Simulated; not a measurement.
# PbO (Litharge) (P4/nmm): notebook, part 2 of 2

The steps go on from the part before.

### 4 Relaxation of cell and atoms, PBEsol, target pressure 10 GPa, at which the enthalpy is minimised

Input file input.yaml:

```yaml
crystal:
  lattice:
    - [3.99, 0.0, 0.0]
    - [0.0, 3.99, 0.0]
    - [0.0, 0.0, 5.01]
  atoms:
    - { symbol: Pb, position: [0.5, 0.0, 0.76] }
    - { symbol: Pb, position: [0.0, 0.5, 0.24] }
    - { symbol: O, position: [0.5, 0.5, 0.0] }
    - { symbol: O, position: [0.0, 0.0, 0.0] }
kpoints:
  mp_grid: { grid: [7, 7, 6] }
scf:
  occupations: { method: fermi_dirac, width: 0.05 }
hamiltonian:
  xc: pbesol
  pseudopotentials: { kind: all_electron, lapw: { basis_error: 0.002 } }
output:
  forces: true
  stress: true
relax:
  f_tol: 0.02
  max_steps: 60
  cell: { p_target: 10 }
```

Potentials or basis: all-electron LAPW, scalar-relativistic.

Launch:

```
$ dft run input.yaml --threads 2 --pin off --max-ram 8192MiB --backend cpu --events-out ev --progress --plain --runs-dir out
```

What it wrote:

```text
Warning: RAYON_NUM_THREADS=2 ignored (pool sized by the plan → 2); use --threads N
The last accepted step is kept in <dir> (removed where the run ends without a failure and the disk answers)
LAPW: plane waves up to 9.081 Å⁻¹, error target 2.0e-3 eV per atom; small_component_spin mean_spin; O in spheres of 0.991 Å, 8 of its electrons in bands, Dirac shells []; Pb in spheres of 1.268 Å, 46 of its electrons in bands, Dirac shells [] (how accurate: hamiltonian.pseudopotentials.lapw.basis_error, Limitations)
Engine: dft, x86_64-unknown-linux-gnu
Pseudopotentials: kind: all_electron
Pseudopotential: Pb, LAPW, valence charge 46, lapw/all_electron/scalar/gaussian/Pb, Koelling and Harmon's equation, gaussian nucleus
Pseudopotential: O, LAPW, valence charge 8, lapw/all_electron/scalar/gaussian/O, Koelling and Harmon's equation, gaussian nucleus
Functional definition: PBEsol
  exchange = pbesol_x
  correlation = pbesol_c
Crystal: 4 atoms, lattice volume = 79.760 Å³
Basis set: ecut = 314.21366034636026 eV, 1019 PW (Γ), exchange–correlation at level 2
Bands: 65, of which v1, the nominal top of the filled ones, is band 54 counted from 1 (53 counted from 0)
Symmetry: 16 space group operations
[... 136 lines left out ...]
  Basis errors (estimates in eV, not in F): energy 1.0e-3 per atom: plane waves 9.6e-4 (5.6e-4 summed), levels above the bands 8.2e-117, relativity 1.4e-7, radial functions 5.1e-5, core shells 9.6e-7; eigenvalues (radial functions only) 4.1e-5; not estimated: angular momenta, meshes, grids; target (lapw.basis_error) 2.0e-3; muffin-tin radii O 0.924 Å, Pb 1.182 Å
--- Forces (eV/Å), atoms counted from 1 ---
  atom   1  Pb     0.00000000     0.00000000    -0.00089816
  atom   2  Pb     0.00000000     0.00000000     0.00089816
  atom   3  O      0.00000000     0.00000000    -0.00000000
  atom   4  O      0.00000000     0.00000000     0.00000000
  max |Σ_I F_I| component: 1.08e-19 eV/Å
--- Stress (GPa, compression-positive) ---
       10.013440       0.000000       0.000000
        0.000000      10.013440       0.000000
        0.000000       0.000000       9.995599
  P = ⅓ Tr σ = 10.0075 GPa (100.075 kbar)
--- Relaxed structure (7 steps of the walk, 7 accepted, 2 SCFs on fresh bases) ---
  F+E_penalty+E_count = -1139912.87495687 eV   max|allowed force component| = 8.982e-4 eV/Å   (the final SCF, on the basis selected at the relaxed cell)
  cell:  # Å, volume = 64.5413 Å³
    - [3.951797645306712, -1.6066750577191235e-33, 0.0]
    - [-1.6066750577191235e-33, 3.9517976453067116, 0.0]
    - [0.0, 0.0, 4.1328380206673065]
  atoms:
    - { symbol: Pb, position: [0.5000000000000001, 4.713761807808073e-37, 0.720763381055377] }
    - { symbol: Pb, position: [9.804624560242023e-36, 0.5000000000000001, 0.2792366189446229] }
    - { symbol: O, position: [0.5000000000000001, 0.5000000000000001, -2.596891431103005e-19] }
    - { symbol: O, position: [-8.296220781743262e-36, 4.713761807808672e-37, -2.5968914311030034e-19] }
```

Wall time 92 s (2 threads of Intel Xeon 6975P-C (Granite Rapids), shared host); peak memory 0.68 GiB.

Results:

```yaml
Free_energy: -1139912.8750 eV
Relaxed_volume: 16.14 Å³/atom
Relaxed_cell: a = 3.952 Å, b = 3.952 Å, c = 4.133 Å, α = 90.00°, β = 90.00°, γ = 90.00°
Space_group_after_relaxing_to_0.05_Å: P4/nmm (No. 129)
Energy_change_on_relaxing_the_enthalpy_is_what_falls: +91.4 meV/atom
Ionic_steps: 9
Pressure_after_relaxing: 10.0 GPa
Band_gap_on_the_k_mesh: 1.03 eV
```

The path:
```csv
step,energy change (eV),largest force (eV/Å),volume (Å³)
1,0.0000,0.3262,79.76
2,0.1681,0.3942,70.46
3,0.3330,0.1589,66.15
4,0.3761,0.1773,64.78
5,0.3723,0.0437,64.48
6,0.3597,0.0179,64.67
7,0.3576,0.0182,64.67
8,0.3654,0.0009,64.54
9,0.3655,0.0009,64.54
```

Final structure:
```
CELL_PARAMETERS angstrom
3.95180 0.00000 0.00000
0.00000 3.95180 0.00000
0.00000 0.00000 4.13284
ATOMIC_POSITIONS crystal
Pb 0.50000 0.00000 0.72076
Pb 0.00000 0.50000 0.27924
O 0.50000 0.50000 0.00000
O 0.00000 0.00000 0.00000
```

Caveat: the volume moved by over 15 %; spin-orbit coupling is left out, which as a rule narrows the gap of such compounds by several tenths of an eV; an odd mesh through Γ misses points on the zone boundary, where band edges often lie.

### 5 Relaxation of cell and atoms, PBEsol, target pressure 20 GPa, at which the enthalpy is minimised

Changes to input.yaml since step 4:

```diff
@@ -23,2 +23,2 @@
   max_steps: 60
-  cell: { p_target: 10 }
+  cell: { p_target: 20 }
```

Launch:

```
$ dft run input.yaml --threads 2 --pin off --max-ram 8192MiB --backend cpu --events-out ev --progress --plain --runs-dir out
```

Run time: 1.8 min. Hardware: 2 threads of Intel Xeon 6975P-C (Granite Rapids), shared host; peak memory 0.72 GiB.

Results (log left out):

| Property | Result |
| --- | --- |
| Free energy | -1139912.3198 eV |
| Relaxed volume | 14.60 Å³/atom |
| Relaxed cell | a = 3.965 Å, b = 3.965 Å, c = 3.715 Å, α = 90.00°, β = 90.00°, γ = 90.00° |
| Space group after relaxing (to 0.05 Å) | P4/nmm (No. 129) |
| Energy change on relaxing (the enthalpy is what falls) | +230.1 meV/atom |
| Ionic steps | 12 |
| Pressure after relaxing | 20.0 GPa |
| Band gap on the k mesh | 0.70 eV |

Step by step:
| step | energy change (eV) | largest force (eV/Å) | volume (Å³) |
| --- | --- | --- | --- |
| 1 | 0.0000 | 0.3262 | 79.76 |
| 2 | 0.2379 | 0.8258 | 69.63 |
| 3 | 0.6221 | 0.1157 | 63.14 |
| 4 | 0.8742 | 0.2351 | 60.02 |
| 5 | 0.9375 | 0.0417 | 58.75 |
| 6 | 0.9406 | 0.0195 | 58.33 |
| 7 | 0.9164 | 0.0108 | 58.50 |
| 8 | 0.9200 | 0.0058 | 58.47 |
| 9 | 0.9143 | 0.0054 | 58.47 |
| 10 | 0.9223 | 0.0099 | 58.40 |
| 11 | 0.9206 | 0.0003 | 58.42 |
| 12 | 0.9206 | 0.0003 | 58.42 |

Final structure:
```cif
data_structure
_symmetry_space_group_name_H-M 'P 1'
_symmetry_Int_Tables_number 1
_cell_length_a 3.9652
_cell_length_b 3.9652
_cell_length_c 3.7155
_cell_angle_alpha 90.000
_cell_angle_beta 90.000
_cell_angle_gamma 90.000
_cell_volume 58.42
loop_
_atom_site_label
_atom_site_type_symbol
_atom_site_fract_x
_atom_site_fract_y
_atom_site_fract_z
_atom_site_occupancy
Pb1 Pb 0.50000 0.00000 0.69837 1
Pb2 Pb 0.00000 0.50000 0.30163 1
O1 O 0.50000 0.50000 0.00000 1
O2 O 0.00000 0.00000 0.00000 1
```

Caveat: the volume moved by over 15 %; spin-orbit coupling is left out, which as a rule narrows the gap of such compounds by several tenths of an eV; an odd mesh through Γ misses points on the zone boundary, where band edges often lie. PBEsol gaps usually lie below the measured ones, often by a third to a half.

### 6 Relaxation of cell and atoms, PBEsol, target pressure 30 GPa, at which the enthalpy is minimised

Changes to input.yaml since step 5:

```diff
@@ -23,2 +23,2 @@
   max_steps: 60
-  cell: { p_target: 20 }
+  cell: { p_target: 30 }
```

Potentials or basis: all-electron LAPW, scalar-relativistic.

Launch:

```
$ dft run input.yaml --threads 2 --pin off --max-ram 8192MiB --backend cpu --events-out ev --progress --plain --runs-dir out
```

What it wrote:

```text
Warning: RAYON_NUM_THREADS=2 ignored (pool sized by the plan → 2); use --threads N
[... 1 set-up line as earlier in the session ...]
LAPW: plane waves up to 9.081 Å⁻¹, error target 2.0e-3 eV per atom; small_component_spin mean_spin; O in spheres of 0.991 Å, 8 of its electrons in bands, Dirac shells []; Pb in spheres of 1.268 Å, 46 of its electrons in bands, Dirac shells [] (how accurate: hamiltonian.pseudopotentials.lapw.basis_error, Limitations)
[... 7 set-up lines as earlier in the session ...]
Crystal: 4 atoms, lattice volume = 79.760 Å³
Basis set: ecut = 314.21366034636026 eV, 1019 PW (Γ), exchange–correlation at level 2
Bands: 65, of which v1, the nominal top of the filled ones, is band 54 counted from 1 (53 counted from 0)
[... 2 set-up lines as earlier in the session ...]
k-points: 40 of 294
[... 5 set-up lines as earlier in the session ...]
iter 1 solved again at ethr=9.31e-3 eV; its pass at ethr=1.00e-1 eV (dr2=1.01e1 eV) is discarded
SCF iter   1: F=—  HF=-1139917.542506 eV  |F-HF|=—  |Δ(HF+E_count)|=         —  Δρ=8.58e-2  dr2=1.01e1  ethr=9.31e-3  ⟨swp⟩=2.0  Hψ=15631  notcnv=0
[... 170 lines left out ...]
SCF converged after 2 iterations
Free energy (F): -1139911.742810 eV
Harris-Foulkes:  -1139911.742810 eV  (|F-HF|=2.23e-7)
Internal energy: -1139911.742675 eV  (E = F + TS)
E sigma→0 (E₀):  -1139911.742742 eV
Entropy (-TS):   -0.000135 eV (-0.034 meV/atom)
Fermi energy:    20.092175 eV
--- Per-component energies (eV) ---
  E_band       = -13372.647232
  E_kinetic    = 1313566.651354
  E_xc         = -21314.185032
  E_electrostatic = -2432164.208997  (all electrons and nuclei)
  E_smearing   = -0.000135  (= −TS)
  E_closure    = 0.000000  (closes the sum)
  E_atoms      = -1139890.396477  (free atoms, spherical and without spin; not in F)
  Σ components = -1139911.742810   (vs F -1139911.742810, Δ=0.00e0)
  Basis errors (estimates in eV, not in F): energy 1.1e-3 per atom: plane waves 1.1e-3 (6.3e-4 summed), levels above the bands 3.7e-113, relativity 8.9e-8, radial functions 3.9e-5, core shells 4.9e-6; eigenvalues (radial functions only) 5.5e-5; not estimated: angular momenta, meshes, grids; target (lapw.basis_error) 2.0e-3; muffin-tin radii O 0.874 Å, Pb 1.118 Å
--- Forces (eV/Å), atoms counted from 1 ---
  atom   1  Pb     0.00000000     0.00000000     0.00001682
  atom   2  Pb     0.00000000     0.00000000    -0.00001682
  atom   3  O      0.00000000     0.00000000     0.00000000
  atom   4  O      0.00000000     0.00000000    -0.00000000
  max |Σ_I F_I| component: 6.94e-18 eV/Å
--- Stress (GPa, compression-positive) ---
       30.008911       0.000000       0.000000
        0.000000      30.008911       0.000000
        0.000000       0.000000      29.975942
  P = ⅓ Tr σ = 29.9979 GPa (299.979 kbar)
--- Relaxed structure (11 steps of the walk, 11 accepted, 2 SCFs on fresh bases) ---
  F+E_penalty+E_count = -1139911.74280975 eV   max|allowed force component| = 1.682e-5 eV/Å   (the final SCF, on the basis selected at the relaxed cell)
  cell:  # Å, volume = 54.6665 Å³
    - [3.9707049749251286, 2.767051488294046e-33, 0.0]
    - [2.767051488294046e-33, 3.9707049749251286, 0.0]
    - [0.0, 0.0, 3.4672589813121455]
  atoms:
    - { symbol: Pb, position: [0.5000000000000001, 1.1784404519522106e-36, 0.6828626881451602] }
    - { symbol: Pb, position: [3.912422300481226e-36, 0.5000000000000001, 0.31713731185484] }
    - { symbol: O, position: [0.5000000000000001, 0.5000000000000001, -1.7583119064759924e-19] }
    - { symbol: O, position: [-8.154807927509003e-36, -1.8383671050453822e-36, -1.7583119064759902e-19] }
```

Wall time 2.1 min (2 threads of Intel Xeon 6975P-C (Granite Rapids), shared host); peak memory 0.67 GiB.

Results:

| Quantity | Value |
| --- | --- |
| Free energy | -1139911.7428 eV |
| Relaxed volume | 13.67 Å³/atom |
| Relaxed cell | a = 3.971 Å, b = 3.971 Å, c = 3.467 Å, α = 90.00°, β = 90.00°, γ = 90.00° |
| Space group after relaxing (to 0.05 Å) | P4/nmm (No. 129) |
| Energy change on relaxing (the enthalpy is what falls) | +374.4 meV/atom |
| Ionic steps | 13 |
| Pressure after relaxing | 30.0 GPa |

The path:
```csv
step,energy change (eV),largest force (eV/Å),volume (Å³)
1,0.0000,0.3262,79.76
2,0.2807,1.0972,69.31
3,0.8235,0.5959,61.70
4,1.3210,0.0684,57.43
5,1.4899,0.0207,55.71
6,1.4655,0.1582,55.21
7,1.5311,0.0996,54.57
8,1.4850,0.0318,54.79
9,1.5061,0.0089,54.67
10,1.4980,0.0003,54.72
11,1.4883,0.0001,54.72
12,1.4976,0.0001,54.67
13,1.4976,0.0000,54.67
```

Final structure:
```xyz
4
Lattice="3.9707 0.0000 0.0000 0.0000 3.9707 0.0000 0.0000 0.0000 3.4673" Properties=species:S:1:pos:R:3 pbc="T T T"
Pb    1.9854    0.0000    2.3677
Pb    0.0000    1.9854    1.0996
O     1.9854    1.9854    0.0000
O     0.0000    0.0000    0.0000
```

Caveat: the volume moved by over 15 %. Spin-orbit coupling is left out, which matters for the levels of Pb.

### 7 The runs side by side

```tsv
cell	gap on the mesh (eV)	pressure (GPa)
relaxed	1.50	0.0
relaxed to 5 GPa	1.07	5.0
relaxed to 10 GPa	1.03	10.0
relaxed to 20 GPa	0.70	20.0
relaxed to 30 GPa	-	30.0
```

Alike in all rows: task relaxation of cell and atoms; level PBEsol; potentials or basis all-electron LAPW, scalar-relativistic; no spin polarisation; k mesh 7 × 7 × 6; smearing fermi-dirac 0.05 eV; basis error allowed 0.002 eV/atom.

Caveats: spin-orbit coupling is left out, which as a rule narrows the gap of such compounds by several tenths of an eV (some runs); an odd mesh through Γ misses points on the zone boundary, where band edges often lie (some runs); the volume moved by over 15 % (some runs).

Compare energies only between runs with the same functional and basis.
